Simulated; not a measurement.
# AgO (C2/c) in the unnamed code: convergence with ecutfock ratio

Aim: find how far ecutfock ratio must go before the results for AgO settle, at HSE06. This setting moves, with any that are tied to it; all else stays.

Program: the unnamed code. These are calculated values, not measurements. Logs are shortened: lines on timing, memory, paths and dates and some standing lists are left out, and cuts for length are marked.

### Step 1. The structure

The structure is monoclinic, space group C2/c (No. 15). The conventional cell has a = 5.852 Å, b = 3.478 Å, c = 5.495 Å, α = 90.00°, β = 107.50°, γ = 90.00°. Around Ag (site symmetry -1) lie 2 O at 2.04 Å. O (site symmetry 2) has 2 Ag at 2.04 Å as nearest neighbours.

### Step 2. With ecutfock ratio 1

input.yaml reads:

```yaml
crystal:
  lattice:
    - [2.926, -1.739, 0.0]
    - [2.926, 1.739, 0.0]
    - [-1.6523783683, 0.0, 5.2406746444]
  atoms:
    - { symbol: Ag, position: [0.5, 0.0, 0.5] }
    - { symbol: Ag, position: [0.0, 0.5, 0.0] }
    - { symbol: O, position: [0.084, 0.916, 0.75] }
    - { symbol: O, position: [0.916, 0.084, 0.25] }
hamiltonian:
  xc: hse06
  pseudopotentials: { kind: paw }
kpoints:
  mp_grid: { grid: [5, 5, 3] }
scf:
  occupations: { method: gaussian, width: 0.05 }
  exx: { ecutfock_ratio: 1 }
output:
  forces: true
  stress: true
  eigenvalues: true
```

Potentials or basis: unnamed-code PAW.

The run is started by

```sh
dft run input.yaml --threads 2 --pin off --max-ram 5632MiB --backend cpu --events-out ev --progress --plain --runs-dir out
```

The program printed:

```text
Warning: output.stress: scf.convergence.dr2_threshold = 1e-7 eV (the SCF's general default) is looser than the 4e-10 eV advised for a printed stress (1e-10 eV for each atom of the cell: 4). What an SCF threshold leaves in a stress goes as its square root, and in the free energy as the threshold itself, and one threshold admits the most on a small cell: of the crystals measured, under no hybrid functional and no lock of the moments, on runs that ended without the residual-converged pass, on stresses that held no estimate of that error, the worst erred by over 100 MPa in a component at 1e-7 eV an atom and by under 5 at 1e-10. Set scf.convergence.dr2_threshold to 4e-10 eV or tighter. The threshold is an SCF's pass mark: one that does not reach it within its budget of iterations ends unconverged, or closes short of it on a stop that the run arms, and scf.convergence.dr2_threshold's page says what that costs each kind of run
Warning: output.stress: scf.exx.energy_threshold = 1e-6 eV is looser than the 4e-8 eV advised for a stress under a hybrid functional (1e-8 eV for each atom of the cell: 4). Every SCF of the exchange loop can meet its threshold on dr2 while the loop round them stops early: no threshold on dr2 bounds what that leaves in the stress. Set scf.exx.energy_threshold to 4e-8 eV or tighter. The threshold is the loop's pass mark: a loop that does not reach it within its budget of cycles ends unconverged, and scf.exx.energy_threshold's page has the law
settings of this run that can trade accuracy for cost: scf.exx.ecutfock_ratio: 1 (norm-conserving) | under the files' recommended ratio and basis.ecutrho_ratio (paw). Do not mix this run's numbers with those of runs without the same settings; the input reference describes each key
Warning: RAYON_NUM_THREADS=2 ignored (pool sized by the plan → 2); use --threads N
Engine: dft, x86_64-unknown-linux-gnu
Pseudopotentials: kind: paw
Pseudopotential: Ag, paw, valence charge 19, recommended cutoff 420 eV (normal), Ag.paw
Pseudopotential: O, paw, valence charge 6, recommended cutoff 420 eV (normal), O.paw
Functional definition: HSE06
  parameter a = 0.25
  parameter omega = 0.11/bohr
  exchange = pbe_x - a*pbe_x_sr(omega) + a*exact_x_sr(omega)
  correlation = pbe_c
Crystal: 4 atoms, lattice volume = 53.332 Å³
Basis set: ecut = 420 eV, 1041 PW (Γ), exchange–correlation on 48×48×80 points (8 copies of the dense FFT grid, shifted against one another)
Bands: 30, of which v1, the nominal top of the filled ones, is band 25 counted from 1 (24 counted from 0)
Symmetry: 4 space group operations
Space group: C2/c (ITA 15), of the structure as read, at distance tolerance 3.8e-5 Å
k-points: 24 of 75
Non-local potential: Ag, projectors of the file, l = 0: 3, l = 1: 2, l = 2: 2, l = 3: 1
Non-local potential: O, projectors of the file, l = 0: 2, l = 1: 2, l = 2: 1
PAW form: soft (Blöchl's): semilocal exchange-correlation on the pseudo side does not see the compensation charge
PAW frozen core: Ag, regenerated for the run's functional, and the local potential with it (the file was generated under x = pbe(κ = 0.804, μ = 0.2195149727645171), c = pbe(β = 0.06672455060314922))
PAW frozen core: O, regenerated for the run's functional, and the local potential with it (the file was generated under x = pbe(κ = 0.804, μ = 0.2195149727645171), c = pbe(β = 0.06672455060314922))
PAW one-centre angular grid: Ag, 590 points (default); XC on 96 Gauss nodes
PAW one-centre angular grid: O, 110 points (default); XC on 96 Gauss nodes
Initial density: superposition of atomic densities (neutral atoms: chi_scale 0, normalization atom), corrected by the library's trained network
Initial wavefunctions: pseudopotential atomic-orbital guess
Functional: x = pbe(κ = 0.804, μ = 0.2195149727645171), c = pbe(β = 0.06672455060314922), warm-up for x = pbe(κ = 0.804, μ = 0.2195149727645171) + 0.25 (exact − pbe) at short range (hse, ω = 0.20786987370883472 Å⁻¹), c = pbe(β = 0.06672455060314922); HSE06 as pw.x's `hse` composes it (authors' and Libxc's form: `xc: wpbeh`)
SCF iter   1: F=—  HF=-16310.963423 eV  |F-HF|=—  |Δ(HF+E_count)|=         —  Δρ=5.48e-3  dr2=8.35e-3  ethr=1.77e-3  ⟨swp⟩=6.9  Hψ=2883  notcnv=0
preconditioner: auto → Kerker (q_TF=auto, 2.699 Å⁻¹)  [metal: Δε(μ)=0.013 eV  Ē_g=10.852 eV  σ=0.050 eV  W_gap=0.14  n_scr=20 (ndim 8)  ℏωp=29.6 eV  f_vac=0.000  D(μ)=3.77/eV (n_scr^D=32)]
SCF iter   2: F=—  HF=-16310.961848 eV  |F-HF|=—  |Δ(HF+E_count)|=   1.58e-3  Δρ=2.42e-3  dr2=1.75e-3  ethr=1.67e-5  ⟨swp⟩=3.1  Hψ=1446  notcnv=0  defer=4
iter 3 solved again at ethr=2.51e-7 eV; its pass at ethr=3.50e-6 eV (dr2=1.25e-4 eV) is discarded
SCF iter   3: F=—  HF=-16310.961538 eV  |F-HF|=—  |Δ(HF+E_count)|=   3.10e-4  Δρ=4.70e-4  dr2=1.26e-4  ethr=2.51e-7  ⟨swp⟩=2.0  Hψ=2787  notcnv=0
SCF iter   4: F=—  HF=-16310.961552 eV  |F-HF|=—  |Δ(HF+E_count)|=   1.39e-5  Δρ=1.70e-4  dr2=1.41e-5  ethr=2.51e-7  ⟨swp⟩=2.3  Hψ=1336  notcnv=0
SCF iter   5: F=—  HF=-16310.961558 eV  |F-HF|=—  |Δ(HF+E_count)|=   5.92e-6  Δρ=4.75e-5  dr2=1.15e-6  ethr=2.82e-8  ⟨swp⟩=3.0  Hψ=1657  notcnv=0
[... 25 lines left out ...]
preconditioner: auto → none  [insulator: Δε(μ)=0.100 eV  Ē_g=12.915 eV  σ=0.050 eV  W_gap=0.84  n_scr=20 (ndim 8)  ℏωp=29.6 eV  f_vac=0.001  D(μ)=0.70/eV (n_scr^D=2)]
SCF iter   2: F=—  HF=-16315.483464 eV  |F-HF|=—  |Δ(HF+E_count)|=   1.54e-6  Δρ=3.95e-5  dr2=2.37e-7  ethr=1.47e-9  ⟨swp⟩=3.3  Hψ=1889  notcnv=0
SCF iter   3: F=—  HF=-16315.483464 eV  |F-HF|=—  |Δ(HF+E_count)|=   1.53e-7  Δρ=8.94e-6  dr2=1.00e-8  ethr=3.81e-10  ⟨swp⟩=3.3  Hψ=1695  notcnv=0  defer=1
SCF iter   4: F=—  HF=-16315.483464 eV  |F-HF|=—  |Δ(HF+E_count)|=   1.03e-9  Δρ=2.09e-6  dr2=1.55e-9  ethr=1.88e-11  ⟨swp⟩=3.5  Hψ=1941  notcnv=0  defer=2
SCF iter   5: F=-16315.483464 eV  HF=-16315.483464 eV  |F-HF|=1.13e-10  |Δ(HF+E_count)|=  4.17e-10  Δρ=7.29e-7  dr2=1.94e-10  ethr=2.91e-12  ⟨swp⟩=3.1  Hψ=1747  notcnv=0  defer=1
SCF 3 converged in 5 iterations: F = -16315.483464 eV  dr2 = 1.94e-10
  Residual-converged pass: ⟨swp⟩=2.7  Hψ=1348  notcnv=0  max |occ|·‖R‖ = 2.7e-7 eV (tolerance 2.7e-7 eV)  dr2=1.94e-10  dr2_onsite=1.33e-11  max |Δocc| = 1.4e-13
hybrid outer 2: dexx = +2.358e-6 eV, tail = 6.51e-8 eV, Δε = 2.68e-3 eV (about 8.29e-5 eV left of the loop's levels), ΔF = 4.44e-4 eV/Å (tail 1.87e-4)
hybrid SCF converged: 2 outer / 11 inner (+8 warm-up), last move |dexx| = 2.36e-6 eV, tail = 6.51e-8 eV
Stability not checked: this state was not tested for a lower state beside it, because the functional holds exact exchange (a hybrid, or Hartree-Fock), whose exchange loop this test does not read (fock_operator; see scf.lower_state_search)
Free energy (F): -16315.483465 eV
Frozen-core exchange: fock
Harris-Foulkes:  -16315.483465 eV  (|F-HF|=1.13e-10)
Internal energy: -16315.482614 eV  (E = F + TS)
E sigma→0 (E₀):  -16315.483039 eV
Entropy (-TS):   -0.000851 eV (-0.213 meV/atom)
Fermi energy:    11.534049 eV
--- Per-component energies (eV) ---
  E_band       = -721.941072
  E_kinetic    = 1399.546968
  E_local      = -5567.974828  (includes V_loc(G=0)·N_el)
  E_nonlocal   = 258.006141
  E_hartree    = 2431.995438
  E_xc         = -410.675310
  E_vxc        = -517.880298  (∫ρ·V_xc dr)
  E_exx        = -195.866432  (= α·E_x^exact, valence–valence)
  E_paw        = -8030.933794  (= ΣΔE_a)
  E_vpaw       = -765.903587  (= ΣTr[D̂ρ^β])
  E_aug_tail   = 0.005310  (compensation charges beyond the density's cutoff)
  E_ewald      = -6198.375096
  E_core_change = -1.211011  (= ΣΔE_core)
  E_smearing   = -0.000851  (= −TS)
  E_closure    = -0.000000  (closes the sum)
  Σ components = -16315.483465   (vs F -16315.483465, Δ=0.00e0)
--- Forces (eV/Å), atoms counted from 1 ---
  atom   1  Ag     0.00000000     0.00000000     0.00000000
  atom   2  Ag     0.00000000    -0.00000000     0.00000000
  atom   3  O      0.00000000    -0.51817543     0.00000000
  atom   4  O      0.00000000     0.51817543     0.00000000
  max |Σ_I F_I| component: 6.31e-30 eV/Å
--- Stress (GPa, compression-positive) ---
       -7.704244       0.000000       6.929994
        0.000000       3.570573       0.000000
        6.929992       0.000000       3.672063
  P = ⅓ Tr σ = -0.1539 GPa (-1.539 kbar)
--- Band table (eV; the first three rows and the last of 24) ---
  k-point 0: bands = ["-84.6766", "-84.6737", "-46.9998", "-46.9786", "-46.8059", "-46.7874", "-46.6364", "-46.6354", "-9.2115", "-8.1468", "3.4718", "4.2853", "4.9016", "6.4715", "6.5154", "6.5677", "6.6346", "7.1369", "7.3438", "7.5442", "8.1428", "8.3271", "9.2413", "9.3401", "11.1769", "12.8290", "13.9674", "17.5316", "21.2062", "25.4188"]
  k-point 1: bands = ["-84.6758", "-84.6744", "-46.9941", "-46.9835", "-46.8015", "-46.7923", "-46.6363", "-46.6358", "-8.9697", "-8.4404", "4.2332", "4.6336", "4.9934", "5.8882", "6.1612", "6.1906", "6.7446", "6.7943", "7.0812", "7.2691", "8.3445", "8.7233", "9.1056", "9.2483", "11.5790", "12.3009", "15.0526", "16.8393", "22.8793", "25.7715"]
  k-point 2: bands = ["-84.6760", "-84.6736", "-46.9989", "-46.9819", "-46.8059", "-46.7908", "-46.6409", "-46.6375", "-9.0464", "-8.1893", "3.8294", "4.4215", "5.0854", "5.7870", "6.1570", "6.5835", "6.6376", "7.0906", "7.2383", "7.4078", "8.0813", "8.7685", "8.9391", "9.6162", "10.9936", "12.5415", "15.1149", "19.0041", "20.6207", "22.5425"]
  k-point 23: bands = ["-84.6742", "-84.6737", "-46.9955", "-46.9900", "-46.8087", "-46.8012", "-46.6478", "-46.6423", "-8.5099", "-8.4218", "4.4146", "4.9691", "5.1038", "5.3661", "5.7076", "5.9544", "7.0272", "7.1357", "7.3942", "7.4578", "8.2679", "8.7134", "8.8279", "9.2713", "10.5566", "11.6227", "18.5295", "19.3471", "20.2551", "20.8675"]
settings of this run that can trade accuracy for cost: scf.exx.ecutfock_ratio: 1 (norm-conserving) | under the files' recommended ratio and basis.ecutrho_ratio (paw). Do not mix this run's numbers with those of runs without the same settings; the input reference describes each key
```

Wall time 21 s (2 threads of Intel Xeon Platinum 8375C at 2.90GHz (Ice Lake), shared host); peak memory 1 GiB.

What came out:

- Free energy: -16315.4835 eV
- Pressure: -0.2 GPa
- Largest force: 0.518 eV/Å
- Band gap on the k mesh: none (metal or under the smearing width)

### Step 3. With ecutfock ratio 2

input.yaml, as its differences from that of step 2:

```diff
@@ -17,3 +17,3 @@
   occupations: { method: gaussian, width: 0.05 }
-  exx: { ecutfock_ratio: 1 }
+  exx: { ecutfock_ratio: 2 }
 output:
```

Potentials or basis: unnamed-code PAW.

The run is started by

```sh
dft run input.yaml --threads 2 --pin off --max-ram 5632MiB --backend cpu --events-out ev --progress --plain --runs-dir out
```

Wall time 25 s (2 threads of Intel Xeon Platinum 8375C at 2.90GHz (Ice Lake), shared host); peak memory 1.1 GiB.

Results:

```yaml
Free_energy: -16315.7859 eV
Pressure: -0.2 GPa
Largest_force: 0.518 eV/Å
Band_gap_on_the_k_mesh: none (metal or under the smearing width)
```

### Step 4. With ecutfock ratio 3

input.yaml, as its differences from that of step 3:

```diff
@@ -17,3 +17,3 @@
   occupations: { method: gaussian, width: 0.05 }
-  exx: { ecutfock_ratio: 2 }
+  exx: { ecutfock_ratio: 3 }
 output:
```

The run is started by

```sh
dft run input.yaml --threads 2 --pin off --max-ram 5632MiB --backend cpu --events-out ev --progress --plain --runs-dir out
```

Wall time 24 s (2 threads of Intel Xeon Platinum 8375C at 2.90GHz (Ice Lake), shared host); peak memory 1.2 GiB.

It converged, with:

```
Free energy            : -16315.7872 eV
Pressure               : -0.2 GPa
Largest force          : 0.518 eV/Å
Band gap on the k mesh : none (metal or under the smearing width)
```

### Step 5. With ecutfock ratio 4

input.yaml, as its differences from that of step 4:

```diff
@@ -17,3 +17,3 @@
   occupations: { method: gaussian, width: 0.05 }
-  exx: { ecutfock_ratio: 3 }
+  exx: { ecutfock_ratio: 4 }
 output:
```

The run is started by

```sh
dft run input.yaml --threads 2 --pin off --max-ram 5632MiB --backend cpu --events-out ev --progress --plain --runs-dir out
```

Run time: 22 s. Hardware: 2 threads of Intel Xeon Platinum 8375C at 2.90GHz (Ice Lake), shared host; peak memory 1.2 GiB.

The run converged. Its results:

```yaml
Free_energy: -16315.7872 eV
Pressure: -0.2 GPa
Largest_force: 0.518 eV/Å
Band_gap_on_the_k_mesh: none (metal or under the smearing width)
```

### Step 6. Summary

| ecutfock ratio | energy less the tightest run, at zero smearing (meV/atom) | SCF cycles | CPU time (s) | peak memory (GiB) |
| --- | --- | --- | --- | --- |
| 1 | 75.94 | 19 | 39 | 1 |
| 2 | 0.33 | 19 | 47 | 1.1 |
| 3 | 0.00 | 20 | 45 | 1.2 |
| 4 | 0.00 | 20 | 42 | 1.2 |

Against the tightest run, the energy stays within 1 meV/atom from 2 on. The tightest run that finished is the yardstick and may itself not be fully converged.

Caveats: all runs use coarse meshes; the PAW data sets come from PBE, with cores solved anew for the run's functional, which leaves a small shift of forces and pressure; the thresholds are loose for stress.
